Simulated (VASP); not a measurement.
# InTe: single point with LDA

The system is InTe.

```
CELL_PARAMETERS angstrom
0.00000 3.04881 3.04881
3.04881 0.00000 3.04881
3.04881 3.04881 0.00000
ATOMIC_POSITIONS crystal
In 0.00000 0.00000 0.00000
Te 0.50000 0.50000 0.50000
```

The cell isn't the ideal one: relaxed again under DFT LDA, scalar-relativistic, plane waves, PAW.

* Program: VASP 6.6.1
* Task: single point
* Functional: LDA
* Potentials or basis: VASP PAW LDA potentials, release 64 (In_d, Te)
* Cutoff: 520 eV
* k mesh: 12 × 12 × 12
* Occupations: gaussian, width 0.1 eV
* Spin: no spin polarisation
* Dipole correction: no
* Further INCAR settings: ALGO = Normal; EDIFF = 1e-07; NBANDS = 16

```json
{
  "Pressure": "0.1 GPa",
  "Band gap on the k mesh": "none (metal or under the smearing width)"
}
```

Levels at points of the mesh, in eV from the Fermi level:
| k point | band 6 | band 7 | band 8 | band 9 | band 10 | band 11 | band 12 | band 13 |
| --- | --- | --- | --- | --- | --- | --- | --- | --- |
| (0.00, 0.00, 0.00) | -12.82 | -2.17 | -1.63 | -1.63 | -1.63 | 5.35 | 5.35 | 5.35 |
| (0.50, 0.00, 0.00) | -11.56 | -7.18 | -1.34 | -1.34 | 1.09 | 1.92 | 1.92 | 2.22 |
| (0.50, 0.50, 0.00) | -10.87 | -5.42 | -4.09 | -3.35 | -3.35 | 2.71 | 7.03 | 7.03 |

Run time: 27 s on 1 thread of AMD EPYC 9R45 (Zen 5), with other jobs on the host, peak memory 0.17 GiB.

Spin-orbit coupling is left out, which matters for the levels of Te.
